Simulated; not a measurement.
**Al-27 NMR of the central transition in RbTi3AlO8**

Cell: a computed structure from the Materials Project (it need not be an observed phase).

```cif
data_structure
_symmetry_space_group_name_H-M 'P 1'
_symmetry_Int_Tables_number 1
_cell_length_a 2.9842
_cell_length_b 7.3175
_cell_length_c 7.3324
_cell_angle_alpha 87.684
_cell_angle_beta 78.372
_cell_angle_gamma 78.278
_cell_volume 153.56
loop_
_atom_site_label
_atom_site_type_symbol
_atom_site_fract_x
_atom_site_fract_y
_atom_site_fract_z
_atom_site_occupancy
Rb1 Rb 0.06360 0.99520 0.99573 1
Ti2 Ti 0.84027 0.49032 0.83113 1
Ti3 Ti 0.67213 0.19538 0.47841 1
Ti4 Ti 0.33103 0.81456 0.50834 1
Al5 Al 0.16872 0.51425 0.18440 1
O6 O 0.35038 0.62895 0.70960 1
O7 O 0.68258 0.37813 0.29325 1
O8 O 0.98556 0.70037 0.36912 1
O9 O 0.05890 0.29039 0.62873 1
O10 O 0.36129 0.36029 0.95596 1
O11 O 0.67665 0.63495 0.05418 1
O12 O 0.73323 0.94608 0.63413 1
O13 O 0.31565 0.05113 0.35703 1
```

Atoms are numbered from 1 in the order listed; like atoms form one site, named after its first atom.

Computed with an electronic-structure code: DFT, r2SCAN, plane waves and PAW, scalar-relativistic, 500 eV cutoff, Γ-centred 7×3×3 k-points, Fermi–Dirac smearing 0.02 eV.

Al-27 has I = 5/2 and Q = 146.6 mb (Pyykkö 2018); at 21.1 T its Larmor frequency is ν₀ = 234.3 MHz. Only the quadrupole interaction is simulated: positions count from each site's isotropic chemical shift, and J coupling is left out, as are shift anisotropy and dipolar coupling, which fast spinning averages.

Task: Simulate the second-order pattern (fast magic-angle spinning, Gaussian broadening 0.03 kHz) of site Al (6 O at 1.88–1.98 Å).

Result: The calculation gives C_Q = 3.08 MHz and η = 0.24, so ν_Q = 0.462 MHz and the centre of gravity lies at -1.06 ppm (-0.248 kHz).

(offset (kHz), height): (-0.6420, 0), (-0.6218, 2), (-0.6016, 6), (-0.5814, 8), (-0.5613, 8), (-0.5411, 8), (-0.5209, 9), (-0.5007, 9), (-0.4805, 9), (-0.4603, 10), (-0.4402, 15), (-0.4200, 34), (-0.3998, 49), (-0.3796, 64), (-0.3594, 87), (-0.3392, 84), (-0.3191, 69), (-0.2989, 62), (-0.2787, 59), (-0.2585, 58), (-0.2383, 58), (-0.2181, 60), (-0.1980, 63), (-0.1778, 69), (-0.1576, 82), (-0.1374, 100), (-0.1172, 92), (-0.0970, 73), (-0.0769, 62), (-0.0567, 39), (-0.0365, 9), (-0.0163, 0)

At this cell the r2SCAN pressure is -5 GPa, so with r2SCAN the cell would shrink if it were relaxed. The entry's cell may itself be off. The largest force is 0.3 eV/Å, so the atoms aren't at the calculated equilibrium and relaxing them would move these values. With these PAW files V_zz is typically within 2 to 3 % of all-electron values, but misses above 10 % occur on Al.

Hardware: 1 thread of Arm Neoverse V2 (aarch64; 8 cores open to the job, memory cap 2.5 GiB, no GPU), a shared host with a load of 1.1 a core. Wall time 79 s, CPU time 77 s, peak memory 0.78 GiB.
